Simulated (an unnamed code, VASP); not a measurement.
## HgSe in VASP and in the unnamed code

The input INCAR:

```
SYSTEM = HgSe
PREC = Accurate
ENCUT = 600
EDIFF = 1E-7
ISMEAR = -1
SIGMA = 0.05
LREAL = .FALSE.
LASPH = .TRUE.
NELM = 100
ALGO = Fast
ISIF = 3
LWAVE = .FALSE.
LCHARG = .FALSE.
GGA = B5
ALDAX = 1.0
AGGAX = 1.0
AGGAC = 1.0
ALDAC = 0.0
IBRION = 2
NSW = 60
EDIFFG = -0.01
```

KPOINTS

```
regular mesh
0
G
  8 8 8
  0 0 0
```

Contents of POSCAR:

```
HgSe
1.0
    0.0000000000      3.0390000000      3.0390000000
    3.0390000000      0.0000000000      3.0390000000
    3.0390000000      3.0390000000      0.0000000000
Hg Se
1 1
Direct
    0.0000000000      0.0000000000      0.0000000000
    0.7500000000      0.7500000000      0.7500000000
```

File input.yaml:

```yaml
crystal:
  lattice:
    - [0.0, 3.039, 3.039]
    - [3.039, 0.0, 3.039]
    - [3.039, 3.039, 0.0]
  atoms:
    - { symbol: Hg, position: [0.0, 0.0, 0.0] }
    - { symbol: Se, position: [0.75, 0.75, 0.75] }
hamiltonian:
  xc: blyp
  pseudopotentials: { kind: paw }
kpoints:
  mp_grid: { grid: [8, 8, 8] }
scf:
  occupations: { method: fermi_dirac, width: 0.05 }
output:
  forces: true
  stress: true
relax:
  f_tol: 0.01
  max_steps: 40
  cell: { stress_tol: 0.05 }
```

Alike in both runs: task relaxation of cell and atoms; functional BLYP; k mesh 8 × 8 × 8; occupations fermi-dirac, width 0.05 eV; no spin polarisation.

|  | VASP | unnamed code |
| --- | --- | --- |
| version | VASP 6.6.1 | unnamed code |
| potentials or method | VASP PAW PBE potentials, release 64 (Hg, Se) | unnamed-code PAW |
| plane-wave cutoff (eV) | 600 | 420 |
| valence electrons in the cell | 18 | 36 |

|  | VASP | unnamed code | unnamed code less VASP |
| --- | --- | --- | --- |
| relaxed volume (Å³/atom) | 33.28 | 33.04 | -0.241 |
| relaxed cell length with the largest relative difference (Å) | 4.549 | 4.538 | -0.0110 |
| energy change over the relaxation (meV/atom) | -123 | -111 | +12.8 |

The two sets of potentials don't hold the same shells in valence.

Caveats: the volume moved by over 15 %; the PAW data sets were made with another functional, which shifts forces and pressure a little (VASP); the volume moved by +19 % from the deposited cell, more than functionals usually miss (VASP); the plane-wave basis is chosen anew once the cell has moved, so the energies of steps on either side of that aren't comparable (unnamed code); the volume moved by +18 % from the deposited cell, more than functionals usually miss (unnamed code); the PAW data sets come from PBE, with cores solved anew for the run's functional, which leaves a small shift of forces and pressure (unnamed code). Zero-point motion and thermal expansion aren't in these numbers. BLYP gives volumes clearly too large for solids.

Time and hardware:

- unnamed code: 38 s of wall time on 2 threads of an Intel Xeon at 2.5 GHz (Skylake/Cascade Lake), started by `dft run input.yaml --threads 2 --pin off --max-ram 5120MiB --backend cpu --events-out ev --progress --plain --runs-dir out`.

Each run was timed once on a shared host, so it is rough. The unnamed code's time covers its whole relaxation, of 5 steps. The unnamed code was a development build.
